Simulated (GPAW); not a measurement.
# TePd (P6_3/mmc) in GPAW: settings compared

Aim: see how the results for TePd move with the level of theory and the settings. Levels: PBEsol+D3, PBE, PBE+D3, PBE+D3(BJ). Tasks: relaxation of cell and atoms.

Program: GPAW 26.7.0. These are calculated values, not measurements. Logs are shortened: lines on timing, memory, paths and dates and some standing lists are left out, and cuts for length are marked. The log counts tension as positive stress, the text compression.

## (1) The crystal as given

Symmetry: P6_3/mmc, No. 194, hexagonal system. The conventional cell has a = 4.152 Å, b = 4.152 Å, c = 5.672 Å, α = 90.00°, β = 90.00°, γ = 120.00°. Around Te (site symmetry -6m2) lie 6 Pd at 2.79 Å. Pd (site symmetry -3m) has 6 Te at 2.79 Å and 2 Pd at 2.84 Å as nearest neighbours.

## (2) Relaxation of cell and atoms, PBEsol+D3

Contents of run.py:

```python
from ase.calculators.mixing import SumCalculator
from ase.filters import FrechetCellFilter
from ase.io import read, write
from ase.optimize import BFGS
from dftd3.ase import DFTD3
from gpaw import GPAW, PW, setup_paths

setup_paths.insert(0, '.')

atoms = read('POSCAR')

calc = GPAW(mode=PW(600),
            xc='PBEsol',
            kpts={'size': (5, 5, 4), 'gamma': True},
            occupations={'name': 'fermi-dirac', 'width': 0.05},
            nbands=39,
            convergence={'density': 1e-05, 'energy': 1e-05},
            maxiter=150,
            txt='gpaw.txt')
atoms.calc = SumCalculator([calc, DFTD3(method='pbesol', damping='d3zero')])
opt = BFGS(FrechetCellFilter(atoms), trajectory='relax.traj', logfile='-')
done = opt.run(fmax=0.02, steps=40)
calc.write('gs.gpw')
write('result.traj', atoms)
print('Converged:', done)
print('Cell:', atoms.cell.cellpar().round(4))
print('Volume:', round(atoms.get_volume(), 4))
print(atoms.get_scaled_positions().round(5))
```

Contents of POSCAR:

```
TePd
1.0
    4.1521000000      0.0000000000      0.0000000000
   -2.0760500000      3.5958240791      0.0000000000
    0.0000000000      0.0000000000      5.6719000000
Te Pd
2 2
Direct
    0.6666666667      0.3333333333      0.7500000000
    0.3333333333      0.6666666667      0.2500000000
    0.0000000000      0.0000000000      0.5000000000
    0.0000000000      0.0000000000      0.0000000000
```

Potentials or basis: PAW data sets generated in the run's folder for this functional, pw.

Launch:

```
$ gpaw-setup -f PBEsol Pd Te
$ OMP_NUM_THREADS=1 python run.py
```

gpaw.txt:

```text
__  _  _
 | _ |_)|_||  |
 |__||  | ||/\| - 26.7.0

Input parameters:
  mode=PW(ecut=600.0),
  convergence={'density': 1e-05, 'energy': 1e-05},
  kpts=MonkhorstPack(size=(5, 5, 4), gamma=True),
  maxiter=150,
  nbands=39,
  occupations=Occupations(name='fermi-dirac', width=0.05),
  xc=XC(name='PBEsol')

Diagonalizing LCAO Hamiltonian
Converting LCAO to pw mode

             Te

       PdTe

       Pd

Atoms  # Å, Bohr magnetons
|   | symbol |         x |        y |        z |    initial magnetic moments |
|---|--------|-----------|----------|----------|-----------------------------|
| 0 |     Te |  2.076050 | 1.198608 | 4.253925 | ( 0.0000,  0.0000,  0.0000) |
| 1 |     Te | -0.000000 | 2.397216 | 1.417975 | ( 0.0000,  0.0000,  0.0000) |
| 2 |     Pd |  0.000000 | 0.000000 | 2.835950 | ( 0.0000,  0.0000,  0.0000) |
| 3 |     Pd |  0.000000 | 0.000000 | 0.000000 | ( 0.0000,  0.0000,  0.0000) |

Unit cell  # Å
| periodic |         x |        y |        z |  lengths |     angles |
|----------|-----------|----------|----------|----------|------------|
|      yes |  4.152100 | 0.000000 | 0.000000 | 4.152100 |  90.000000 |
|      yes | -2.076050 | 3.595824 | 0.000000 | 4.152100 |  90.000000 |
|      yes |  0.000000 | 0.000000 | 5.671900 | 5.671900 | 120.000000 |

Number of symmetries: 12
Symmetry operations  # r_c * U_cc + t_c -> r_c
|    | kind |            matrix            |
|----|------|------------------------------|
|  0 |  σ   |  1, 1, 0,  0,-1, 0,  0, 0, 1 |
|  1 |  S6  |  1, 1, 0, -1, 0, 0,  0, 0,-1 |
|  2 |  E   |  1, 0, 0,  0, 1, 0,  0, 0, 1 |
|  3 |  C2  |  1, 0, 0, -1,-1, 0,  0, 0,-1 |
|  4 |  C2  |  0, 1, 0,  1, 0, 0,  0, 0,-1 |
|  5 |  C3  |  0, 1, 0, -1,-1, 0,  0, 0, 1 |
|  6 |  S6  |  0,-1, 0,  1, 1, 0,  0, 0,-1 |
|  7 |  σ   |  0,-1, 0, -1, 0, 0,  0, 0, 1 |
|  8 |  σ   | -1, 0, 0,  1, 1, 0,  0, 0, 1 |
[... 192 lines left out ...]
No gap
No difference between direct/indirect transitions

Stress tensor  # eV/Ang^3
|        x |         y |         z |
|----------|-----------|-----------|
| 0.007815 |  0.000000 |  0.000000 |
| 0.000000 |  0.007815 | -0.000000 |
| 0.000000 | -0.000000 |  0.012328 |

Forces  # eV/Ang
|        x |        y |        z |
|----------|----------|----------|
|  0.00000 | -0.00000 | -0.00016 |  # Te   0
| -0.00000 |  0.00000 |  0.00016 |  # Te   1
| -0.00000 |  0.00000 |  0.00000 |  # Pd   2
|  0.00000 |  0.00000 |  0.00000 |  # Pd   3
[... 9 lines left out ...]
Atoms  # Å, Bohr magnetons
|   | symbol |         x |        y |        z |    initial magnetic moments |
[... 225 lines left out ...]
|  0.000000 |  0.000000 | 0.008206 |

Forces  # eV/Ang
|        x |        y |        z |
|----------|----------|----------|
| -0.00000 |  0.00000 |  0.00002 |  # Te   0
|  0.00000 | -0.00000 | -0.00002 |  # Te   1
|  0.00000 |  0.00000 |  0.00000 |  # Pd   2
|  0.00000 | -0.00000 |  0.00000 |  # Pd   3
[... 7 lines left out ...]
       Pd

Atoms  # Å, Bohr magnetons
|   | symbol |         x |         y |         z |    initial magnetic moments |
|---|--------|-----------|-----------|-----------|-----------------------------|
| 0 |     Te |  2.049101 |  1.183049 |  4.192769 | ( 0.0000,  0.0000,  0.0000) |
| 1 |     Te | -0.000000 |  2.366098 |  1.397591 | ( 0.0000,  0.0000,  0.0000) |
| 2 |     Pd |  0.000000 |  0.000000 |  2.795180 | ( 0.0000,  0.0000,  0.0000) |
| 3 |     Pd | -0.000000 | -0.000000 | -0.000000 | ( 0.0000,  0.0000,  0.0000) |

Unit cell  # Å
| periodic |         x |        y |         z |  lengths |     angles |
|----------|-----------|----------|-----------|----------|------------|
|      yes |  4.098202 | 0.000000 |  0.000000 | 4.098202 |  90.000000 |
|      yes | -2.049101 | 3.549147 | -0.000000 | 4.098202 |  90.000000 |
|      yes |  0.000000 | 0.000000 |  5.590360 | 5.590360 | 120.000000 |

Number of symmetries: 12
Symmetry operations  # r_c * U_cc + t_c -> r_c
|    | kind |            matrix            |
|----|------|------------------------------|
|  0 |  σ   |  1, 1, 0,  0,-1, 0,  0, 0, 1 |
|  1 |  S6  |  1, 1, 0, -1, 0, 0,  0, 0,-1 |
|  2 |  E   |  1, 0, 0,  0, 1, 0,  0, 0, 1 |
|  3 |  C2  |  1, 0, 0, -1,-1, 0,  0, 0,-1 |
|  4 |  C2  |  0, 1, 0,  1, 0, 0,  0, 0,-1 |
|  5 |  C3  |  0, 1, 0, -1,-1, 0,  0, 0, 1 |
|  6 |  S6  |  0,-1, 0,  1, 1, 0,  0, 0,-1 |
|  7 |  σ   |  0,-1, 0, -1, 0, 0,  0, 0, 1 |
|  8 |  σ   | -1, 0, 0,  1, 1, 0,  0, 0, 1 |
[... 216 lines left out ...]
       Pd

Atoms  # Å, Bohr magnetons
|   | symbol |         x |        y |         z |    initial magnetic moments |
|---|--------|-----------|----------|-----------|-----------------------------|
| 0 |     Te |  2.050654 | 1.183945 |  4.195236 | ( 0.0000,  0.0000,  0.0000) |
| 1 |     Te | -0.000000 | 2.367891 |  1.398412 | ( 0.0000,  0.0000,  0.0000) |
| 2 |     Pd |  0.000000 | 0.000000 |  2.796824 | ( 0.0000,  0.0000,  0.0000) |
| 3 |     Pd | -0.000000 | 0.000000 | -0.000000 | ( 0.0000,  0.0000,  0.0000) |

Unit cell  # Å
| periodic |         x |         y |         z |  lengths |     angles |
|----------|-----------|-----------|-----------|----------|------------|
|      yes |  4.101307 | -0.000000 |  0.000000 | 4.101307 |  90.000000 |
|      yes | -2.050654 |  3.551836 | -0.000000 | 4.101307 |  90.000000 |
|      yes |  0.000000 |  0.000000 |  5.593648 | 5.593648 | 120.000000 |
[... 228 lines left out ...]
       Pd

Atoms  # Å, Bohr magnetons
|   | symbol |         x |        y |         z |    initial magnetic moments |
|---|--------|-----------|----------|-----------|-----------------------------|
| 0 |     Te |  2.050987 | 1.184138 |  4.194699 | ( 0.0000,  0.0000,  0.0000) |
| 1 |     Te | -0.000000 | 2.368276 |  1.398233 | ( 0.0000,  0.0000,  0.0000) |
| 2 |     Pd |  0.000000 | 0.000000 |  2.796466 | ( 0.0000,  0.0000,  0.0000) |
| 3 |     Pd | -0.000000 | 0.000000 | -0.000000 | ( 0.0000,  0.0000,  0.0000) |

Unit cell  # Å
| periodic |         x |         y |         z |  lengths |     angles |
|----------|-----------|-----------|-----------|----------|------------|
|      yes |  4.101974 | -0.000000 |  0.000000 | 4.101974 |  90.000000 |
|      yes | -2.050987 |  3.552413 | -0.000000 | 4.101974 |  90.000000 |
|      yes |  0.000000 |  0.000000 |  5.592932 | 5.592932 | 120.000000 |
[... 204 lines left out ...]
Stress tensor  # eV/Ang^3
|         x |         y |         z |
|-----------|-----------|-----------|
| -0.020924 | -0.000000 |  0.000000 |
| -0.000000 | -0.020924 |  0.000000 |
|  0.000000 |  0.000000 | -0.016457 |

Forces  # eV/Ang
|        x |       y |        z |
|----------|---------|----------|
|  0.00000 | 0.00000 |  0.00053 |  # Te   0
|  0.00000 | 0.00000 | -0.00053 |  # Te   1
| -0.00000 | 0.00000 |  0.00000 |  # Pd   2
| -0.00000 | 0.00000 |  0.00000 |  # Pd   3

Interpolating wave functions to new cell
[... 470 lines left out ...]
Stress tensor  # eV/Ang^3
|         x |         y |         z |
|-----------|-----------|-----------|
| -0.019708 | -0.000000 |  0.000000 |
| -0.000000 | -0.019708 |  0.000000 |
|  0.000000 |  0.000000 | -0.018349 |

Forces  # eV/Ang
|        x |       y |        z |
|----------|---------|----------|
| -0.00000 | 0.00000 | -0.00071 |  # Te   0
|  0.00000 | 0.00000 |  0.00071 |  # Te   1
| -0.00000 | 0.00000 |  0.00000 |  # Pd   2
|  0.00000 | 0.00000 |  0.00000 |  # Pd   3

# Writing to gs.gpw (mode='')
```

Run time: 2.6 min. Hardware: 1 thread of AMD EPYC 7B13 (Zen 3), shared host; peak memory 0.26 GiB.

What came out:

* Free energy: -19.2752 eV
* Relaxed volume: 20.38 Å³/atom
* Relaxed cell: a = 4.109 Å, b = 4.109 Å, c = 5.575 Å, α = 90.00°, β = 90.00°, γ = 120.00°
* Space group after relaxing (to 0.05 Å): P6_3/mmc (No. 194)
* Energy gained by relaxing: 11.4 meV/atom
* Ionic steps: 7
* Pressure after relaxing: -0.1 GPa
* Band gap on the k mesh: none (metal or under the smearing width)
* Dispersion energy per atom: -0.345 eV

The path:
```tsv
step	energy change (eV)	largest force (eV/Å)	pressure (GPa)	volume (Å³)
1	0.0000	0.0002	-4.26	84.68
2	-0.0128	0.0000	-3.65	84.17
3	-0.0452	0.0001	0.26	81.31
4	-0.0453	0.0000	0.00	81.48
5	-0.0453	0.0005	-0.03	81.50
6	-0.0457	0.0007	-0.13	81.56
7	-0.0458	0.0007	-0.07	81.51
```

Final structure:
```cif
data_structure
_symmetry_space_group_name_H-M 'P 1'
_symmetry_Int_Tables_number 1
_cell_length_a 4.1090
_cell_length_b 4.1090
_cell_length_c 5.5746
_cell_angle_alpha 90.000
_cell_angle_beta 90.000
_cell_angle_gamma 120.000
_cell_volume 81.51
loop_
_atom_site_label
_atom_site_type_symbol
_atom_site_fract_x
_atom_site_fract_y
_atom_site_fract_z
_atom_site_occupancy
Te1 Te 0.66667 0.33333 0.75001 1
Te2 Te 0.33333 0.66667 0.24999 1
Pd1 Pd 0.00000 0.00000 0.50000 1
Pd2 Pd 0.00000 0.00000 0.00000 1
```

Caveat: the real-space grid changes only in steps as the cell moves; pairwise dispersion overbinds metals, which lowers pressure and volume.

(Continued in part 2 of 2.)
